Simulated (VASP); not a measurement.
# AlAs (F-43m) in VASP: a series of runs, part 2 of 2

VASP 6.6.1. The steps go on from the part before.

## Step 4: Dielectric tensor, PBE

File INCAR:

```
SYSTEM = AlAs
  ALGO = Normal
  EDIFF = 1E-8
  ENCUT = 350
  GGA = PE
  ISIF = 2
  ISMEAR = 0
  LASPH = .TRUE.
  LCHARG = .FALSE.
  LEPSILON = .TRUE.
  LREAL = .FALSE.
  LWAVE = .FALSE.
  NELM = 100
  PREC = Accurate
  SIGMA = 0.01
```

File KPOINTS:

```
k-points
0
G
  5 5 5
  0 0 0
```

File POSCAR:

```
AlAs
1.0
    0.0000000000      2.8304000000      2.8304000000
    2.8304000000      0.0000000000      2.8304000000
    2.8304000000      2.8304000000      0.0000000000
As Al
1 1
Direct
    0.7500000000      0.7500000000      0.7500000000
    0.0000000000      0.0000000000      0.0000000000
```

Potentials or basis: VASP PAW PBE potentials, release 64 (As, Al).

The run is started by

```sh
$ cat potpaw_PBE.64/As/POTCAR potpaw_PBE.64/Al/POTCAR > POTCAR
$ mpirun -np 1 vasp_std > vasp.out
```

OUTCAR:

```text
SYSTEM = AlAs
   EDIFF = 1E-8
   ENCUT = 350
   GGA = PE
   ISIF = 2
   ISMEAR = 0
   LASPH = .TRUE.
   LEPSILON = .TRUE.
   LREAL = .FALSE.
   NELM = 100
   PREC = Accurate

 Found     10 irreducible k-points:

 Following reciprocal coordinates:
            Coordinates               Weight
  0.000000  0.000000  0.000000      1.000000
  0.200000  0.000000  0.000000      8.000000
  0.400000  0.000000  0.000000      8.000000
  0.200000  0.200000  0.000000      6.000000
  0.400000  0.200000  0.000000     24.000000
 -0.400000  0.200000  0.000000     24.000000
   k-points           NKPTS =     10   k-points in BZ     NKDIM =     10   number of bands    NBANDS=      8
   number of dos      NEDOS =    301   number of ions     NIONS =      2
   total plane-waves  NPLWV =  13824
[... 203 lines left out ...]
     0.00028  0.71995  0.00000
     0.71995  0.00028  0.00000
     0.00000  0.00000 -0.00086

 MACROSCOPIC STATIC DIELECTRIC TENSOR (including local field effects in DFT)
 ------------------------------------------------------
          12.433517    -0.000000     0.000000
          -0.000000    12.433517     0.000000
           0.000000    -0.000000    12.433517
 ------------------------------------------------------

 PIEZOELECTRIC TENSOR (including local field effects)  for field in x, y, z        (e  Angst)
          XX          YY          ZZ          XY          YZ          ZX
  --------------------------------------------------------------------------------
  x    -0.00000     0.00000     0.00000     0.00000     2.04926     0.00000
  y     0.00000    -0.00000     0.00000    -0.00000    -0.00000     2.04926
  z     0.00000     0.00000     0.00000     2.04926    -0.00000     0.00000

 PIEZOELECTRIC TENSOR (including local field effects)  for field in x, y, z        (C/m^2)
          XX          YY          ZZ          XY          YZ          ZX
  --------------------------------------------------------------------------------
  x    -0.00000     0.00000     0.00000     0.00000     0.72399     0.00000
  y     0.00000    -0.00000     0.00000    -0.00000    -0.00000     0.72399
  z     0.00000     0.00000     0.00000     0.72399    -0.00000     0.00000

 BORN EFFECTIVE CHARGES (including local field effects) (in |e|, cummulative output)
 ---------------------------------------------------------------------------------
 ion    1
    1    -2.35909    -0.00000     0.00000
    2     0.00000    -2.35909    -0.00000
    3    -0.00000    -0.00000    -2.35909
 ion    2
    1     2.35909     0.00000    -0.00000
    2    -0.00000     2.35909     0.00000
    3     0.00000     0.00000     2.35909
```

OSZICAR:

```text
[... 13 lines left out ...]
RMM:   4    -0.154359043166E+01   -0.74925E-01   -0.51656E-02   692   0.133E+00    0.176E-01
RMM:   5    -0.157069148472E+01   -0.27101E-01   -0.19382E-03   683   0.327E-01    0.254E-02
RMM:   6    -0.157141424498E+01   -0.72276E-03   -0.69489E-05   717   0.520E-02    0.164E-02
RMM:   7    -0.157284003057E+01   -0.14258E-02   -0.29456E-05   686   0.394E-02    0.203E-03
RMM:   8    -0.157293629786E+01   -0.96267E-04   -0.16117E-06   731   0.549E-03    0.578E-04
RMM:   9    -0.157293084928E+01    0.54486E-05   -0.10337E-07   717   0.213E-03    0.160E-04
RMM:  10    -0.157293003132E+01    0.81796E-06   -0.91073E-08   715   0.577E-04    0.673E-05
RMM:  11    -0.157292655943E+01    0.34719E-05   -0.43977E-09   637   0.145E-04    0.157E-05
RMM:  12    -0.157292746409E+01   -0.90466E-06    0.13116E-09   360   0.462E-05    0.590E-06
```

The run converged, but some of its settings lie outside the range that counts as converged, so its numbers aren't taken as properties of the crystal.

Results:

- Band gap on the k mesh: 1.64 eV, indirect (least direct gap 2.06 eV)
- Electronic dielectric tensor (diagonal): 12.43
- Born charges (mean of the diagonal): As -2.36; Al +2.36 e

Caveat: an odd mesh through Γ misses points on the zone boundary, where band edges often lie.

## Step 5: Dielectric tensor, PBE

Changes to INCAR since step 4:

```diff
@@ -3,3 +3,3 @@
   EDIFF = 1E-8
-  ENCUT = 350
+  ENCUT = 500
   GGA = PE
```

KPOINTS is that of step 4.

POSCAR is that of step 4.

Potentials or basis: VASP PAW PBE potentials, release 64 (As, Al).

The run is started by

```sh
$ cat potpaw_PBE.64/As/POTCAR potpaw_PBE.64/Al/POTCAR > POTCAR
$ mpirun -np 1 vasp_std > vasp.out
```

OUTCAR:

```text
SYSTEM = AlAs
   EDIFF = 1E-8
   ENCUT = 500
   GGA = PE
   ISIF = 2
   ISMEAR = 0
   LASPH = .TRUE.
   LEPSILON = .TRUE.
   LREAL = .FALSE.
   NELM = 100
   PREC = Accurate

 Found     10 irreducible k-points:

 Following reciprocal coordinates:
            Coordinates               Weight
  0.000000  0.000000  0.000000      1.000000
  0.200000  0.000000  0.000000      8.000000
  0.400000  0.000000  0.000000      8.000000
  0.200000  0.200000  0.000000      6.000000
  0.400000  0.200000  0.000000     24.000000
 -0.400000  0.200000  0.000000     24.000000
   k-points           NKPTS =     10   k-points in BZ     NKDIM =     10   number of bands    NBANDS=      8
   number of dos      NEDOS =    301   number of ions     NIONS =      2
   total plane-waves  NPLWV =  27000
[... 204 lines left out ...]
     0.00028  0.71989  0.00000
     0.71989  0.00028  0.00000
     0.00000  0.00000 -0.00086

 MACROSCOPIC STATIC DIELECTRIC TENSOR (including local field effects in DFT)
 ------------------------------------------------------
          12.431953    -0.000000     0.000000
          -0.000000    12.431953    -0.000000
           0.000000    -0.000000    12.431953
 ------------------------------------------------------

 PIEZOELECTRIC TENSOR (including local field effects)  for field in x, y, z        (e  Angst)
          XX          YY          ZZ          XY          YZ          ZX
  --------------------------------------------------------------------------------
  x    -0.00000     0.00000    -0.00000    -0.00000     2.04907     0.00000
  y    -0.00000     0.00000     0.00000    -0.00000     0.00000     2.04907
  z     0.00000     0.00000     0.00000     2.04907    -0.00000     0.00000

 PIEZOELECTRIC TENSOR (including local field effects)  for field in x, y, z        (C/m^2)
          XX          YY          ZZ          XY          YZ          ZX
  --------------------------------------------------------------------------------
  x    -0.00000     0.00000    -0.00000    -0.00000     0.72393     0.00000
  y    -0.00000     0.00000     0.00000    -0.00000     0.00000     0.72393
  z     0.00000     0.00000     0.00000     0.72393    -0.00000     0.00000

 BORN EFFECTIVE CHARGES (including local field effects) (in |e|, cummulative output)
 ---------------------------------------------------------------------------------
 ion    1
    1    -2.35847     0.00000     0.00000
    2     0.00000    -2.35847    -0.00000
    3     0.00000     0.00000    -2.35847
 ion    2
    1     2.35847    -0.00000     0.00000
    2     0.00000     2.35847     0.00000
    3    -0.00000    -0.00000     2.35847
```

stdout:

```text
POSCAR found type information on POSCAR AsAl
 POSCAR found :  2 types and       2 ions
 scaLAPACK will be used
 LDA part: xc-table for (Slater+PW92), standard interpolation
 POSCAR, INCAR and KPOINTS ok, starting setup
 FFT: planning ... GRIDC
 FFT: planning ... GRID_SOFT
 FFT: planning ... GRID
 WAVECAR not read
 entering main loop
 Linear response reoptimize wavefunctions to high precision
 Linear response G [H, r] |phi>, progress :
  Direction:   1
 Linear response G [H, r] |phi>, progress :
  Direction:   2
 Linear response G [H, r] |phi>, progress :
  Direction:   3
 Linear response to external field (no local field effect), progress :
  Direction:   1
 dielectric tensor                  component  1 :    15.544     7.745     2.066
 Linear response to external field (no local field effect), progress :
  Direction:   2
 dielectric tensor                  component  2 :     7.745    15.589    -2.122
 Linear response to external field (no local field effect), progress :
  Direction:   3
 dielectric tensor                  component  3 :     2.067    -2.123     7.842
 Linear response to external field, progress :
  Direction:   1
 dielectric tensor                  component  1 :    12.432     4.482     1.210
 Linear response to external field, progress :
  Direction:   2
 dielectric tensor                  component  2 :     4.480    12.432     1.134
 Linear response to external field, progress :
  Direction:   3
 dielectric tensor                  component  3 :     3.096     2.596    12.432
 Born effective charges drift removed
```

The run converged, but some of its settings lie outside the range that counts as converged, so its numbers aren't taken as properties of the crystal.

Results:

| Item | Value |
| --- | --- |
| Band gap on the k mesh | 1.64 eV, indirect (least direct gap 2.06 eV) |
| Electronic dielectric tensor (diagonal) | 12.43 |
| Born charges (mean of the diagonal) | As -2.36; Al +2.36 e |

Caveat: an odd mesh through Γ misses points on the zone boundary, where band edges often lie.
